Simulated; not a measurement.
Theory: DFT PBE, scalar-relativistic, plane waves, PAW. All cells share a 420 eV cutoff and Γ-centred k meshes spaced at most about 0.3 Å⁻¹ (about 0.25 or finer for metals, 2π included). No spin polarisation in the final relaxations.

Temperature and zero-point effects are left out.

Two forms of Al₃Pt₂ were relaxed alike.

A.

```xyz
5
Lattice="4.2421 0.0000 0.0000 -2.1210 3.6738 0.0000 0.0000 0.0000 5.2311" Properties=species:S:1:pos:R:3 pbc="T T T"
Al    0.0000    0.0000    0.0000
Al    0.0000    2.4492    3.3840
Al    2.1210    1.2246    1.8470
Pt    0.0000    2.4492    0.8726
Pt    2.1210    1.2246    4.3585
```

B.

```xyz
5
Lattice="4.0428 0.0000 0.0000 0.0000 4.0428 0.0000 0.0000 0.0000 5.4148" Properties=species:S:1:pos:R:3 pbc="T T T"
Al    2.0214    0.0000    2.7074
Al    0.0000    2.0214    2.7074
Al    2.0214    2.0214    0.0000
Pt    0.0000    0.0000    1.2715
Pt    0.0000    0.0000    4.1433
```

Question: Which is lower in energy, and by how much?

Answer: A is lower, by 0.53 eV/atom. A has space group P-3m1 (No. 164), 16.3 Å³/atom and no gap on its mesh; B has space group P4/mmm (No. 123), 17.7 Å³/atom and no gap. Counting all near atoms (those within 1.25 times the shortest distance at each site; a plus sign parts nearer from farther groups; a slash parts the counts of unlike sites), A has Al 11/6+6, Pt 8+3 and B has Al 4+4/16, Pt 5+1. The denser one is the lower, and pressure would at first widen the difference. In A, around Al on a site of symmetry -3m lie 6 Pt at 2.60 Å and 6 Al at 3.07 Å; Al on a site of symmetry 3m is surrounded by 5 Pt at 2.51–2.72 Å, 3 Al at 2.89 Å and 3 Al at 3.07 Å; Pt has 8 Al at 2.51–2.72 Å and 3 Pt at 3.01 Å. In B, Al on a site of symmetry mmm is surrounded by 4 Pt at 2.48 Å, 4 Al at 2.86 Å and 4 Al at 3.38 Å; around Al on a site of symmetry 4/mmm lie 8 Pt at 3.13 Å and 8 Al at 3.38 Å; around Pt lie 4 Al at 2.48 Å, 1 Pt at 2.54 Å, 1 Pt at 2.87 Å and 4 Al at 3.13 Å. Origin: A is a Materials Project cell, relaxed; B was invented.

These runs have no spin–orbit coupling, which can matter for Pt. Cells relaxed within their symmetry can be saddle points.

Timing: of two of the runs behind this (PBE cell relaxation; inputs of 5 atoms), the shorter took 43 s of wall time and the longer 48 s, on one thread of Arm Neoverse V2. Launch command: `dft run input.yaml --threads 1 --pin off --max-ram 2560MiB --backend cpu --events-out ev --progress --plain --runs-dir out`. The hosts were shared, so the times are rough. The program was a development build.
